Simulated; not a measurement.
Na2S with an Na vacancy: a ladder of calculations

Cell of run 1: a supercell of Na2S (antifluorite type, Fm-3m) built from a Materials Project structure (computed, not necessarily an observed phase), with all atoms left at the host's positions.

Space group F-43m (No. 216); a = 12.9966 Å.

```csv
site,Wyckoff,site symmetry,x,y,z
Na1,24g,2.mm,0.7500,0.0000,0.7500
Na7,4b,-43m,0.0000,0.5000,0.0000
Na8,4d,-43m,0.7500,0.7500,0.7500
Na9,24f,2.mm,0.0000,0.7500,0.0000
Na15,4c,-43m,0.2500,0.2500,0.2500
S16,16e,.3m,0.3750,0.1250,0.3750
S19,16e,.3m,0.8750,0.8750,0.6250
```

One atom of each set is listed; the run and its k-mesh use a cell of 23 atoms with edges of 9.19, 9.19, 9.19 Å.

Relaxed positions (PBE, cell held):

Na1 (0.7500, 0.0022, 0.7500)
Na7 (0.0000, 0.5000, 0.0000)
Na8 (0.7500, 0.7500, 0.7500)
Na9 (0.0000, 0.7659, 0.0000)
Na15 (0.2500, 0.2500, 0.2500)
S16 (0.3710, 0.1290, 0.3710)
S19 (0.8747, 0.8747, 0.6253)

All runs are DFT with the program (plane waves and PAW, scalar-relativistic unless spin–orbit coupling is named, Γ-centred meshes, Fermi–Dirac smearing where given) in this cell, at cell charge -1.

Run 1: PBE, atoms at the host's positions; 420 eV, 3×3×3 k-points, smearing 0.01 eV.
Run 2: PBE, atoms relaxed; 420 eV, 3×3×3 k-points, smearing 0.01 eV.
Run 3: r2SCAN, at the relaxed atoms; 500 eV, 3×3×3 k-points, smearing 0.01 eV.

| run | Na1 V_zz (η) | Na9 V_zz (η) | S16 V_zz (η) | S19 V_zz (η) |
| --- | --- | --- | --- | --- |
| 1 | 0.18 (0.37) | 0.18 (0.24) | -2.65 (0.00) | 0.76 (0.00) |

The results of the other runs, out of order. V_zz in 10²¹ V/m²; 4 of the 7 sets of like atoms are followed.

| result | Na1 V_zz (η) | Na9 V_zz (η) | S16 V_zz (η) | S19 V_zz (η) |
| --- | --- | --- | --- | --- |
| A | 0.20 (0.44) | -0.73 (0.94) | -1.90 (0.00) | -0.35 (0.00) |
| B | 0.20 (0.41) | -0.76 (0.95) | -1.62 (0.00) | -0.37 (0.00) |

(1) Which result belongs to which run?

## Answers

(1) A is run 2, B is run 3. Taken one at a time, the positions of the atoms (as given or relaxed) move the tensors on these sites by up to 1.11 (largest principal value of the change, on S19), the functional (r2SCAN with its higher cutoff) by 0.28 (S16). On some sites the largest principal value moves to another axis from run to run, and the sign of V_zz can flip with it. On Na1 V_xx and V_yy change places between runs (or their axes turn by over 50°), so η hides a larger change.

The defect repeats with the cell of 23 atoms, so it feels its images: sites between two images don't show the values beside a lone defect, and zeros or small values of η there can come from the images' arrangement. A uniform background compensates the cell's charge. In run 1 the atoms aren't at the calculated equilibrium (largest force 0.47 eV/Å).

Time and hardware: 3 timed runs behind this (inputs of 23 atoms) took 35 to 81 s of wall time each, on one thread of Arm Neoverse V1. Launch command: `dft run input.yaml --threads 1 --pin off --max-ram 3072MiB --backend cpu --events-out ev --progress --plain --runs-dir out`. The machines were shared with other jobs. The program was a development build.
